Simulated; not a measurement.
Structure optimisation: zinc, hcp

The calculation used DFT, PBE, plane waves (420 eV) with PAW, scalar-relativistic.

k-point mesh 13×13×7, Fermi-Dirac smearing 0.1 eV, no spin polarisation. Cell and atoms relax.

Starting structure:

```yaml
crystal:
  lattice:
    - [2.66480, 0.00000, 0.00000]
    - [-1.33240, 2.30778, 0.00000]
    - [0.00000, 0.00000, 4.94670]
  atoms:
    - { symbol: Zn, position: [0.33333, 0.66667, 0.25000] }
    - { symbol: Zn, position: [0.66667, 0.33333, 0.75000] }
```

Question: The pressure at the start is -0.4 GPa. By how much does the volume change?

Answer: From 15.21 to 15.15 Å³ per atom, -0.4 %. The final cell has a = 2.656 Å, c = 4.962 Å (c/a = 1.869).

Question: How much energy does the relaxation gain?

Answer: 0.2 meV per atom.

Run time: the PBE relaxation behind this (2 atoms in its input) needed 8.9 s on one thread (processor not recorded). The program was a development build.
